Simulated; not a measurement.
Before relaxation, 1 MoO2Cl2 a cell, flat, over a bridge S-S site (MoS$_{2}$, R3m (No. 160), (0 0 1) face):

```
CELL_PARAMETERS angstrom
6.30590 0.00000 0.00000
-3.15295 5.46107 0.00000
0.00000 0.00000 23.90333
ATOMIC_POSITIONS crystal
S 0.66667 0.33333 0.33468
S 0.66667 0.83333 0.33468
S 0.16667 0.33333 0.33468
S 0.16667 0.83333 0.33468
Mo 0.33333 0.16667 0.40028
Mo 0.33333 0.66667 0.40028
Mo 0.83333 0.16667 0.40028
Mo 0.83333 0.66667 0.40028
S 0.66667 0.33333 0.46588
S 0.66667 0.83333 0.46588
S 0.16667 0.33333 0.46588
S 0.16667 0.83333 0.46588
Mo 0.09640 0.17228 0.59423
O 0.91667 0.08333 0.53616
O 0.91667 0.08333 0.65230
Cl 0.33729 0.58415 0.59423
Cl 0.33335 0.99693 0.59423
```

These are results of DFT PBE+D3(BJ), scalar-relativistic, plane waves, PAW, not measurements. Settings: cutoff 420 eV, Γ-centred mesh 3×3×1 on the computed 17-atom cell, Gaussian smearing of 0.05 eV; no spin polarisation. The cell repeats along c with a dipole correction in the vacuum.

Atoms 1, 2, 3, 4 (counted from 1) are held. The cell is fixed. Force threshold 0.04 eV/Å.

**Question.** Where does it end?

**Answer.** The energy falls by 1.587 eV in 20 steps, to:

```yaml
crystal:
  lattice:
    - [6.30590, 0.00000, 0.00000]
    - [-3.15295, 5.46107, 0.00000]
    - [0.00000, 0.00000, 23.90333]
  atoms:
    - { symbol: S, position: [0.66667, 0.33333, 0.33468] }
    - { symbol: S, position: [0.66667, 0.83333, 0.33468] }
    - { symbol: S, position: [0.16667, 0.33333, 0.33468] }
    - { symbol: S, position: [0.16667, 0.83333, 0.33468] }
    - { symbol: Mo, position: [0.33372, 0.16690, 0.40029] }
    - { symbol: Mo, position: [0.33325, 0.66682, 0.40030] }
    - { symbol: Mo, position: [0.83312, 0.16621, 0.40029] }
    - { symbol: Mo, position: [0.83338, 0.66680, 0.40026] }
    - { symbol: S, position: [0.66765, 0.33361, 0.46577] }
    - { symbol: S, position: [0.66589, 0.83251, 0.46583] }
    - { symbol: S, position: [0.16655, 0.33312, 0.46582] }
    - { symbol: S, position: [0.16687, 0.83428, 0.46578] }
    - { symbol: Mo, position: [0.07748, 0.24073, 0.62176] }
    - { symbol: O, position: [0.83874, 0.00363, 0.58896] }
    - { symbol: O, position: [0.02619, 0.18888, 0.69100] }
    - { symbol: Cl, position: [0.08896, 0.59471, 0.60079] }
    - { symbol: Cl, position: [0.42938, 0.24931, 0.60005] }
```

The end is the local minimum or symmetric point that this start leads to.

Cost: 1 run of about 9.2 core-minutes, on Intel Xeon 6975P-C (Granite Rapids) (shared hosts).